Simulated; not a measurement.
**Mg₃Si under strains and displacements**

Theory: DFT PBEsol, scalar-relativistic, plane waves, PAW.

Plane waves to 420 eV, a k mesh through Γ of 12×8×8 on the computed 4-atom cell and Gaussian smearing (0.10 eV); no spin polarisation.

Reference cell:

```
CELL_PARAMETERS angstrom
3.12725 0.00000 0.00000
0.00000 4.93519 0.00000
0.00000 0.00000 5.19634
ATOMIC_POSITIONS crystal
Mg 0.00000 0.00000 0.66778
Mg 0.00000 0.50000 0.32648
Mg 0.50000 0.50000 0.84138
Si 0.50000 0.00000 0.16437
```

Each variant moves atoms of this cell by the vectors given, if any (Å), and then applies a symmetric strain (tensor components, Cartesian axes). The reference cell isn't relaxed at this level. Energies are per atom at zero smearing, counted from the lowest variant. Pressure is positive in compression.

1. strain (xx yy zz yz xz xy, %) 0.64 0.45 1.15 0.11 -0.03 1.00; moves: Mg1 (-0.016, 0.019, -0.029); Mg2 (-0.100, 0.003, 0.095); Mg3 (0.063, 0.048, 0.008); Si4 (0.053, -0.070, -0.073)
2. strain (xx yy zz yz xz xy, %) -3.57 -1.15 2.14 -0.62 1.64 -0.87; moves: Mg1 (0.186, -0.186, 0.021); Mg2 (0.117, -0.032, -0.070); Mg3 (-0.269, -0.051, -0.049); Si4 (-0.035, 0.269, 0.098)
3. strain (xx yy zz yz xz xy, %) -1.34 -0.57 -0.92 0.02 -0.28 0.50; moves: Mg1 (-0.166, 0.021, -0.041); Mg2 (0.024, -0.068, 0.050); Mg3 (0.182, 0.087, -0.070); Si4 (-0.040, -0.040, 0.061)

```tsv
result	ΔE (meV/atom)	P (GPa)	largest force (eV/Å)
A	14.7	0.55	0.87
B	86.6	2.12	1.00
C	0.0	-1.88	0.50
```

(1) Which variant gave which result?

Answers

(1) A is 3, B is 2, C is 1.

Time and hardware: 3 timed runs behind this (PBEsol single point; inputs of 4 atoms) needed 24 to 25 s of wall time each, on one thread (processor not recorded). Launch command: `dft run input.yaml --threads 1 --pin off --max-ram 1331MiB --backend cpu --events-out ev --progress --plain --runs-dir out`. The program was a development build.
